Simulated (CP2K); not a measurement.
CuO in CP2K: the effect of functional

CuO:

```
Cu O
1.0
     2.87950    0.00000    0.00000
     0.03907    2.87928    0.00000
     0.01750    0.01724    5.17634
Cu O
2 2
Direct
  0.00000 0.50000 0.00000
  0.50000 0.00000 0.50000
  0.99842 0.00167 0.74989
  0.00158 0.99833 0.25011
```

The cell comes from a database or a generator and needn't be the stable form of this composition.

Alike in all runs:

* Program: CP2K 2026.2
* Task: atomic charges
* Potentials or basis: POTENTIAL_UZH Cu GTH-PBE-q11, O GTH-PBE-q6; TZVP-MOLOPT-PBE-GTH basis
* Density cutoff: 11565 eV
* k mesh: 9 × 9 × 5
* Occupations: fermi-dirac, width 0.05 eV
* Spin: no spin polarisation

```csv
functional,pressure (GPa)
PBE,8.8
LDA,-2.9
PBEsol,1.7
optB88-vdW,8.5
RPBE,?
PW91,8.2
```

**Question.** What does the run with functional RPBE give?

**Answer.** Pressure 12.9 GPa.

Caveats: the basis of atomic orbitals isn't converged, which shifts pressures, moduli and gaps; the run has no spin polarisation; the potentials were made for another functional, which shifts forces and pressure (some runs).

Cost: 6 timed runs behind this (inputs of 4 atoms) took 4.2 to 6 min of wall time each (median 5.5 min), on 2 MPI ranks of Intel Xeon Platinum 8488C (Sapphire Rapids). Launch command: `OMP_NUM_THREADS=1 mpirun -n 2 cp2k.psmp -i cuo_charges.inp -o cuo_charges.out`. The hosts were shared with other jobs, which can slow a run.
